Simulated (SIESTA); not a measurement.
# ScAs under changes of volume

One of the cells (20.391 Å³/atom); the others are scaled copies at fixed shape and fractional positions:

```xyz
2
Lattice="0.0000 2.7320 2.7320 2.7320 0.0000 2.7320 2.7320 2.7320 0.0000" Properties=species:S:1:pos:R:3 pbc="T T T"
As    2.7320    2.7320    2.7320
Sc    0.0000    0.0000    0.0000
```

```yaml
Program: SIESTA 5.4.2
Functional: PBE
Potentials_or_basis: PseudoDojo 0.4 standard (PBE files)
Basis: DZ (energy shift 0.002 Ry; radii capped at 9.5 bohr)
Grid_cutoff: 800 Ry
Energy_shift: 0.002 Ry
k_mesh: 8 × 8 × 8
Occupations: fermi-dirac, width 0.05 eV
Spin: no spin polarisation
```

```csv
volume (Å³/atom),energy over the lowest point (meV/atom),pressure (GPa)
19.168,32.54,7.6
19.576,?,?
19.983,5.55,3.1
20.391,0.19,1.2
20.799,0.00,-0.6
21.207,3.47,-2.2
21.615,10.88,-3.6
```

Task: What does the run at 19.576 Å³/atom give?

Result: Energy over the lowest point 16.15 meV/atom; pressure 5.2 GPa.

Worked out: A Birch-Murnaghan fit of order 3 (a polynomial in V^(-2/3)) to the other rows has its minimum at 20.64 Å³/atom with B0 = V·E''(V) = 86 GPa and B' = 5.4. It gives 15.98 meV/atom at 19.576 Å³/atom, against the run's 16.15, and -dE/dV = 5.3 GPa, against 5.2.

Energies are extrapolated to zero smearing.

Caveats: the basis has no polarisation orbitals; semicore shells carry a single zeta, which can move pressures by several GPa and volumes by a few percent; the basis of atomic orbitals isn't converged, which shifts pressures, moduli and gaps.

Time and hardware: 7 timed runs behind this (PBE single point; inputs of 2 atoms) took 30 to 37 s of wall time each (median 32 s), on one thread of AMD EPYC 7R43 (Zen 3). Launch command of the longest: `siesta < ScAs.fdf > ScAs.out 2>&1`. The hosts were shared with other jobs.
